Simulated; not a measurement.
# Does relaxation matter for the field gradients of ZrO2 with Se replacing O?

Start: a supercell of ZrO2 (baddeleyite type, P2_1/c) built from a Materials Project structure (computed, not necessarily an observed phase), with all atoms left at the host's positions.

```
CELL_PARAMETERS angstrom
-6.02785 5.22811 5.25757
4.28012 -5.22811 5.25757
6.02785 5.22811 -5.25757
ATOMIC_POSITIONS crystal
Zr 0.87413 0.75705 0.84077
Zr 0.37413 0.25705 0.84077
Zr 0.37413 0.75705 0.34077
Zr 0.87413 0.25705 0.34077
Zr 0.41627 0.50705 0.63292
Zr 0.91627 0.00705 0.63292
Zr 0.91627 0.50705 0.13292
Zr 0.41627 0.00705 0.13292
Zr 0.58373 0.49295 0.36708
Zr 0.08373 0.99295 0.36708
Zr 0.08373 0.49295 0.86708
Zr 0.58373 0.99295 0.86708
Zr 0.12587 0.24295 0.15923
Zr 0.62587 0.74295 0.15923
Zr 0.62587 0.24295 0.65923
Zr 0.12587 0.74295 0.65923
O 0.50506 0.45652 0.11775
O 0.00506 0.95652 0.11775
O 0.00506 0.45652 0.61775
O 0.50506 0.95652 0.61775
O 0.33877 0.20652 0.20146
O 0.83877 0.70652 0.20146
O 0.83877 0.20652 0.70146
O 0.33877 0.70652 0.70146
Se 0.13941 0.28605 0.40406
O 0.63941 0.78605 0.40406
O 0.63941 0.28605 0.90406
O 0.13941 0.78605 0.90406
O 0.61801 0.46395 0.60336
O 0.11801 0.96395 0.60336
O 0.11801 0.46395 0.10336
O 0.61801 0.96395 0.10336
O 0.38199 0.53605 0.39664
O 0.88199 0.03605 0.39664
O 0.88199 0.53605 0.89664
O 0.38199 0.03605 0.89664
O 0.86059 0.71395 0.59594
O 0.36059 0.21395 0.59594
O 0.36059 0.71395 0.09594
O 0.86059 0.21395 0.09594
O 0.66123 0.79348 0.79854
O 0.16123 0.29348 0.79854
O 0.16123 0.79348 0.29854
O 0.66123 0.29348 0.29854
O 0.49494 0.54348 0.88225
O 0.99494 0.04348 0.88225
O 0.99494 0.54348 0.38225
O 0.49494 0.04348 0.38225
```

Atoms are numbered from 1 in the order listed; like atoms form one site, named after its first atom.

Method: Kohn–Sham DFT, PBE, plane waves and PAW, scalar-relativistic, 420 eV cutoff, Γ-centred 3×3×3 k-points, Fermi–Dirac smearing 0.01 eV.

The largest force at the start is 11 eV/Å. Relaxing the ions at fixed cell moves them by 0.388 Å at most (atom 5, Zr) and 0.129 Å rms.

```tsv
site	atom	moved (Å)	first shell before	first shell after	V_zz before (10²¹ V/m²)	η before
Zr3	3	0.037	7 O at 2.06–2.26 Å	7 O at 2.04–2.29 Å	5.50	0.09
Zr4	4	0.283	6 O at 2.06–2.26 Å, 1 Se at 2.26 Å	6 O at 1.96–2.24 Å, 1 Se at 2.46 Å	-5.46	0.88
Zr5	5	0.388	6 O at 2.06–2.26 Å, 1 Se at 2.16 Å	5 O at 1.97–2.40 Å, 1 Se at 2.41 Å; also 1 O at 2.46 Å	-8.78	0.82
Zr7	7	0.074	7 O at 2.06–2.26 Å	7 O at 2.05–2.26 Å	5.55	0.06
Zr8	8	0.077	7 O at 2.06–2.26 Å	7 O at 2.05–2.27 Å	5.52	0.07
Zr9	9	0.068	7 O at 2.06–2.26 Å	7 O at 2.03–2.27 Å	5.49	0.03
Zr10	10	0.180	6 O at 2.06–2.26 Å, 1 Se at 2.26 Å	6 O at 2.01–2.33 Å, 1 Se at 2.55 Å	7.52	0.95
Zr12	12	0.074	7 O at 2.06–2.26 Å	7 O at 2.05–2.28 Å	5.52	0.13
Zr13	13	0.099	6 O at 2.06–2.26 Å, 1 Se at 2.18 Å	6 O at 2.00–2.36 Å, 1 Se at 2.60 Å	-6.48	0.88
Zr14	14	0.053	7 O at 2.06–2.26 Å	7 O at 2.05–2.25 Å	5.43	0.11
Zr15	15	0.022	7 O at 2.06–2.26 Å	7 O at 2.07–2.27 Å	5.61	0.06
Zr16	16	0.055	7 O at 2.06–2.26 Å	7 O at 2.03–2.29 Å	5.47	0.09
Se	25	0.356	4 Zr at 2.16–2.26 Å	4 Zr at 2.41–2.60 Å	7.67	0.61
O35	35	0.029	4 Zr at 2.16–2.26 Å	4 Zr at 2.17–2.27 Å	1.12	0.68
O38	38	0.163	4 Zr at 2.16–2.26 Å	4 Zr at 2.13–2.46 Å	1.50	0.83
O40	40	0.049	4 Zr at 2.16–2.26 Å	4 Zr at 2.13–2.36 Å	0.89	0.99
```

(1) What are V_zz and η after the relaxation?

Answers

(1) 

```tsv
site	atom	V_zz after	η after	change of V_zz
Zr3	3	-4.90	1.00	–
Zr4	4	13.09	0.70	–
Zr5	5	-8.18	0.62	+0.60
Zr7	7	3.73	0.17	-1.82
Zr8	8	8.18	0.22	+2.66
Zr9	9	7.01	0.84	+1.52
Zr10	10	-7.69	0.94	–
Zr12	12	6.06	0.77	+0.54
Zr13	13	9.20	0.47	–
Zr14	14	-7.83	0.68	–
Zr15	15	6.10	0.81	+0.49
Zr16	16	-6.70	0.74	–
Se	25	6.31	0.30	-1.36
O35	35	1.00	0.70	-0.12
O38	38	-0.94	0.88	-2.44
O40	40	1.76	0.34	+0.87
```

The largest change of V_zz along a kept axis is on Zr8, from 5.52 to 8.18. The whole tensor moves most on Zr5, by 11.04 along its most changed direction. In per cent, |V_zz| changes by -33 to +48 on Zr, -11 to +97 on O, -18 on Se (all sites that start above 0.5, bar those whose gradient vanishes or changes sign or whose main axis turns by over 40°). Where |V_zz| stays above 0.1 and the axes keep their order, η moves most on Zr9, from 0.03 to 0.84. On Zr12, O41 (not all in the table) V_xx and V_yy change places (or their axes turn by over 50°), so the two values of η hide a larger change. V_zz changes sign on O38 (axis turned by 38°). On Zr10, Zr13, Zr3, Zr16, Zr4, Zr14, O34, O47 and 13 more sites (not all in the table) the largest principal value lies along another axis in the second run, so the two V_zz can't be compared directly. The table leaves out 32 of the 48 sites, with |V_zz| up to 6.93; their tensors move by 2.72 at most along any direction. The statements above cover all sites. The host's own positions weren't relaxed first, so part of the change far from the defect can be the host's relaxation.

The defect repeats with the cell of 48 atoms, so it feels its images: sites between two images don't show the values beside a lone defect, and zeros or small values of η there can come from the images' arrangement. O and Zr carry a gradient in the pure host already, so the values there aren't the defect's effect alone. Without spin–orbit coupling (the program notes it for Zr) the gradients can shift by some per cent, and by up to a factor of two, as the program warns.
Before: The cell keeps the host's lattice, where the PBE pressure is 12 GPa. The neighbours have not yet relaxed around the defect (largest force 11 eV/Å), so the values at and beside it are those of a strained start, not of the defect in a real crystal.
After: The cell keeps the host's lattice, where the PBE pressure is 10 GPa.

Of two timed runs behind this (inputs of 48 atoms), the shorter took 4 min of wall time and the longer 16 min, on 4 threads of Arm Neoverse N1. Launch command: `dft run input.yaml --threads 4 --pin off --max-ram 8192MiB --backend cpu --events-out ev --progress --plain --runs-dir out`. The machines were shared, so the times are rough. The program was a development build.
